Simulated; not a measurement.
## ZrS2 (P-3m1) under strain

ZrS2 (P-3m1) from a database of computed structures, relaxed with r2SCAN+rVV10. The symmetry is P-3m1 (No. 164, trigonal); a = 3.674 Å, c = 5.857 Å in the conventional setting, 22.83 Å³ an atom. Zr is surrounded by 6 S at 2.57 Å; S is surrounded by 3 Zr at 2.57 Å.

The axes x, y and z are those of this cell:
```
CELL_PARAMETERS angstrom
3.67436 0.00000 0.00000
-1.83718 3.18209 0.00000
0.00000 0.00000 5.85714
ATOMIC_POSITIONS crystal
Zr 0.00000 0.00000 0.00000
S 0.66667 0.33333 0.75376
S 0.33333 0.66667 0.24624
```

Unstrained: PBE gives an indirect gap of 0.877 eV, from k = (-0.089, 0.042, 0) to L; the least direct gap is 1.502 eV at Γ. r2SCAN gives an indirect gap of 1.181 eV, from k = (-0.089, 0.042, 0) to L; the least direct gap is 1.811 eV at Γ. The HSE06 gap is indirect, 1.666 eV (k = (-0.089, 0.042, 0) to L), below the direct gap of 2.381 eV at Γ. Meshes: PBE 12×12×4, r2SCAN 12×12×4, HSE06 6×6×4. Strains are changes of length per length. After each strain the atoms were relaxed again with r2SCAN+rVV10 within the symmetry that the strain leaves, so tilts or polar shifts that break it weren't tested; points keep the names that they have in the unstrained zone. No spin polarisation and no zero-point or thermal motion.

Changes of the least gap in eV (an overlap counts as a negative gap):
```json
{"strain": "epitaxial -5.11 % in the xy plane, free normal strain +2.18 %", "volume change (%)": "-8.0", "space group": "P-3m1", "PBE": "-0.578", "r2SCAN": "-0.584", "HSE06": "-0.656"}
{"strain": "uniaxial +3.96 % along y", "volume change (%)": "+4.0", "space group": "C2/m", "PBE": "+0.057", "r2SCAN": "+0.052", "HSE06": "+0.062"}
{"strain": "biaxial -2.91 % in x and y, z held", "volume change (%)": "-5.7", "space group": "P-3m1", "PBE": "-0.225", "r2SCAN": "–", "HSE06": "-0.256"}
{"strain": "uniaxial +3.42 % along z", "volume change (%)": "+3.4", "space group": "P-3m1", "PBE": "+0.128", "r2SCAN": "+0.133", "HSE06": "+0.145"}
```

Epitaxial -5.11 % in the xy plane, free normal strain +2.18 %. HSE06: the gap goes from 1.666 to 1.010 eV (-0.656 eV); the edges go from (-0.089, 0.042, 0) → L to Γ → L. Stress change with PBE, compression positive: xx +9.63, yy +9.63, zz +0.42 GPa.

Uniaxial +3.96 % along y, other directions held. HSE06: the gap goes from 1.666 to 1.728 eV (+0.062 eV); the L points, equivalent before, split by 109 meV, and the conduction bottom lies at those like (0, 1/2, 1/2); the edges go from (-0.089, 0.042, 0) → L to (-0.099, 0.047, 0) → L. Stress change with PBE, compression positive: xx -0.94, yy -4.79, zz -0.45, yz -0.10 GPa.

Biaxial -2.91 % in x and y, z held. HSE06: the gap goes from 1.666 to 1.410 eV (-0.256 eV); the edges go from (-0.089, 0.042, 0) → L to Γ → L. Stress change with PBE, compression positive: xx +5.23, yy +5.23, zz +0.76 GPa.

Uniaxial +3.42 % along z, other directions held. HSE06: the gap goes from 1.666 to 1.811 eV (+0.145 eV); the edges go from (-0.089, 0.042, 0) → L to Γ–K (0.20) → L. Stress change with PBE, compression positive: xx -0.24, yy -0.24, zz -0.91 GPa.

Where an edge lies off the special points, it is a point of the mesh or the k point where a search put PBE's edge or least direct gap, reused for the other functionals, whose own edges may lie a little apart.

Coordinates of k points refer to the reciprocal vectors of the primitive cell of the runs.

The meshes of the hybrids are coarse, so their gaps aren't converged to the digits shown.

Wall time of the runs with 3 atoms in the input: PBE single point (5 runs), 1.5 to 3.6 s each; r2SCAN single point (4 runs), 3 to 7.7 s each; HSE06 single point (5 runs), 45 to 76 s each. They ran on 4 threads of Intel Xeon Platinum 8259CL (Skylake/Cascade Lake). Launch command: `dft run input.yaml --threads 4 --pin off --max-ram 5529MiB --backend cpu --events-out ev --progress --plain --runs-dir out`. The times give a sense of scale, and aren't a controlled comparison. The hosts were shared, so the times are rough. The program was a development build.
